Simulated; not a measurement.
SnPt:

```xyz
4
Lattice="4.1014 0.0000 0.0000 -2.0507 3.5519 0.0000 0.0000 0.0000 5.4405" Properties=species:S:1:pos:R:3 pbc="T T T"
Pt    0.0000    0.0000    2.7203
Pt    0.0000    0.0000    0.0000
Sn    2.0507    1.1840    4.0804
Sn    0.0000    2.3679    1.3601
```

Base run:

```yaml
Program: an electronic-structure code
Functional: r2SCAN
Potentials_or_basis: built-in PAW
Cutoff: 500 eV
Density_cutoff: 2000 eV
k_mesh: 6 × 6 × 4
Occupations: fermi-dirac, width 0.05 eV
Spin: spin-orbit coupling, no magnetisation
```

Its results: band gap on the k mesh none (metal or under the smearing width); pressure 3.2 GPa.

The run is repeated on the same cell with these changes: functional from r2SCAN to PBEsol; cutoff from 500 eV to 420 eV; density cutoff from 2000 eV to 1680 eV. What comes out?

Band gap on the k mesh none (metal or under the smearing width); pressure 1.2 GPa.

Caveats: the PAW data sets come from PBE, with cores solved anew for the run's functional, which leaves a small shift of forces and pressure.

Not every run made on this cell is shown here.

Wall times with 4 atoms in the input: PBEsol band structure with spin-orbit coupling, 2.1 min; r2SCAN band structure with spin-orbit coupling, 3.4 min. They ran on one thread of Intel Xeon at 2.3 GHz. Each time covers all that its run computed. The hosts were shared, and the program was a development build.
